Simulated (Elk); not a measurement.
## Convergence of YRh

```
Y Rh
1.0
     3.41785    0.00000    0.00000
     0.00000    3.41785    0.00000
     0.00000    0.00000    3.41785
Y Rh
1 1
Direct
  0.50000 0.50000 0.50000
  0.00000 0.00000 0.00000
```

Atom numbers follow the list: Y1, Rh2.

The conventional cell has a = 3.418 Å, b = 3.418 Å, c = 3.418 Å, α = 90.00°, β = 90.00°, γ = 90.00°. Around Y (atom 1) lie 8 Rh at 2.96 Å. Rh (atom 2) is surrounded by 8 Y at 2.96 Å.

Structure from Materials Project entry mp-191 (possibly hypothetical), not relaxed further.

Sphere radii of the base run: Y 2.58, Rh 2.58 bohr.

Level of theory: DFT, PBE, all-electron APW+lo, Dirac cores, scalar-relativistic bands in Elk 11.2.3 with local patches.

Sampling and basis: a Γ-centred 8×8×8 k mesh, Fermi–Dirac smearing of 0.0816 eV, R·Kmax = 8 on the mean sphere radius, lmax = 10, no spin polarisation; no run of a second program bears this one out, and levels, gaps and moments can depend on Elk's basis and start. One setting is then changed at a time.

```tsv
basis extension	free energy less the base's (meV/atom)	Y1 1s below the Fermi level (eV)	charge in the sphere of Y1 (e)	loops	basis size at Γ
as above (base)	0.0	16854.33	36.875	19	178
conduction local orbitals added	?	16854.33	36.875	18	306
nxlo = 2 with conduction local orbitals	?	16854.33	36.876	18	338
linearisation energies follow the Fermi level	0.7	16854.32	36.876	19	178
```

Problem. What belongs in the row "conduction local orbitals added", column "free energy less the base's (meV/atom)"?

Solution. -3.3.

Problem. Give the missing entry: row "nxlo = 2 with conduction local orbitals", column "free energy less the base's (meV/atom)".

Solution. -8.2.

Run times: 4 timed runs behind this (inputs of 2 atoms) needed 33 to 85 s of wall time each, on one thread (processor not recorded). Launch command of the longest: `OMP_NUM_THREADS=1 elk`.
